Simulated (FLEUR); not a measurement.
## CdAs2 under changes of volume

One of the cells (24.935 Å³/atom); the others are scaled copies at fixed shape and fractional positions:

```xyz
6
Lattice="-3.9921 3.9921 2.3470 3.9921 -3.9921 2.3470 3.9921 3.9921 -2.3470" Properties=species:S:1:pos:R:3 pbc="T T T"
Cd    0.0000    0.0000    0.0000
Cd    0.0000    3.9921    1.1735
As    1.9960    0.4927    1.7602
As    0.4927    1.9960    2.9337
As    1.9960    3.4994   -0.5867
As    3.4994    1.9960    0.5867
```

The cell is a database's computed one.

- Program: FLEUR MaX-R8.1 (later development tree)
- Functional: PBEsol
- Potentials or basis: all-electron
- Basis: FLAPW
- Kmax: 4.73 1/bohr
- k mesh: 7 × 7 × 7
- Occupations: fermi-dirac, width 0.05 eV
- Spin: no spin polarisation

```tsv
volume (Å³/atom)	energy over the lowest point (meV/atom)	gap on the mesh (eV)
23.917	?	?
24.426	1.61	0.33
24.935	0.00	0.28
25.953	7.91	0.19
26.462	16.66	0.15
```

Question: What does the run at 23.917 Å³/atom give?

Answer: Energy over the lowest point 7.57 meV/atom; gap on the mesh 0.38 eV.

Worked out: A Birch-Murnaghan fit of order 2 (a polynomial in V^(-2/3)) to the other rows has its minimum at 24.88 Å³/atom with B0 = V·E''(V) = 59 GPa at fixed shape and positions, which overstates the stiffness. It gives 7.42 meV/atom at 23.917 Å³/atom, against the run's 7.57. A straight line through the other rows of the gap, of slope -2.25 eV per unit of ln V, extrapolates to 0.38 eV, against the run's 0.38.

Energies are extrapolated to zero smearing.

Caveats: an odd mesh through Γ misses points on the zone boundary, where band edges often lie. Spin-orbit coupling on As, Cd is left out.

Run times: 5 timed runs behind this (PBEsol equation of state; inputs of 6 atoms) took 12 to 18 min of wall time each (median 15 min), on 4 MPI ranks of Intel Xeon 6975P-C (Granite Rapids) or Intel Xeon Platinum 8259CL (Skylake/Cascade Lake). Launch command: `inpgen -f crystal.txt -profile fastHighL; mpirun -n 4 fleur_MPI -pe_per_kpt 1`. The hosts were shared with other jobs, which can slow a run.
